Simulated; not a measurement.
**Ga as a substitutional atom in several crystals**

Calculated with a plane-wave PAW code (scalar-relativistic, PAW set soft_2), not measured. Atoms are relaxed in small periodic supercells at the host's cell. Formation energies are those of the neutral defect, with atoms from and to the elements' standard states and no corrections; they are left out where an element with a U changes, an open 4f shell is known to end too high at times, atoms moved far or the cell holds a carrier in a band. Levels (charge-transition levels between lowest states, in eV over the host's valence band top) are given only between neighbouring charges that were both run, relaxed alike and hold no carrier in the host's bands; gaps are mostly too small at this level of theory, and levels shift with them. Distances are those to the atoms of the nearest element, out to 1.25 times the shortest (mean and range); atoms of other elements can lie among them. They are left out where the atom moved off its site or the cell is too small to hold the shell. Moments under 0.05 μB aren't shown.

```
                     host  gap of the host (eV)  method  host atoms  formation energy (eV)  moment on the added atom (μB)              nearest element, host → defect (Å)  levels (eV)  notes
ZrSiO4 (group 141), on Zr                   4.6     PBE          36                      –                              –                                               ?            –    a d
   MgO (group 225), on Mg                   4.5     PBE          32                   4.58                           0.22                                6 O: 2.13 → 2.20  (+1/0) 4.31    a b
   AlN (group 186), on Al                   4.1  PBEsol          36                   1.81                              –                                4 N: 1.89 → 1.94            –      a
   HfO2 (group 14), on Hf                   4.0     PBE          24                      –                              –  7 O: 2.16 (2.05 to 2.27) → 2.17 (1.94 to 2.74)            –    c d
   AlN (group 186), on Al                   4.0     PBE          64                   1.91                              –                                4 N: 1.91 → 1.96            –      a
   HfO2 (group 14), on Hf                   4.0  PBEsol          24                      –                              –  7 O: 2.14 (2.04 to 2.23) → 2.14 (1.92 to 2.68)            –    c d
   ZrO2 (group 14), on Zr                   3.6     PBE          24                      –                              –  7 O: 2.17 (2.06 to 2.30) → 2.18 (1.94 to 2.76)            –    c d
   ZrO2 (group 14), on Zr                   3.6  PBEsol          24                      –                              –  7 O: 2.15 (2.05 to 2.25) → 2.15 (1.92 to 2.70)            –    c d
```

Notes: a, atoms kept the symmetry of the start, so a distorted state could lie lower; b, moments loosely converged; c, one start alone; d, the neutral cell holds a carrier in a band of the host.

Task: Fill in the withheld row.

Result: nearest element, host → defect (Å): 8 O: 2.22 (2.15 to 2.28) → 2.23 (2.13 to 2.32).

Caveats: small cells.

Timing: 45 of the runs behind this took 0.74 s to 6.6 min of wall time each (median 16 s), on 8 threads of various Arm Neoverse and Intel Xeon processors. For example: PBEsol single point (3 runs, 24 to 36 atoms), 1.1 to 2.3 s each; PBE single point (5 runs, 24 to 64 atoms), 2.2 to 10 s each; PBE cell relaxation (6 runs, 2 to 12 atoms), 1.8 to 39 s each; PBEsol relaxation (5 runs, 24 to 36 atoms), 12 s to 1.9 min each; PBE phonon run (4 runs), 4.7 s to 4.3 min each; PBEsol phonon run (2 runs), 61 s to 2.6 min each. Launch command: `dft run input.yaml --threads 8 --pin off --max-ram 16384MiB --backend cpu --events-out ev --progress --plain --runs-dir out`. Each time covers all that its run computed. The machines were shared with other jobs. The program was a development build.
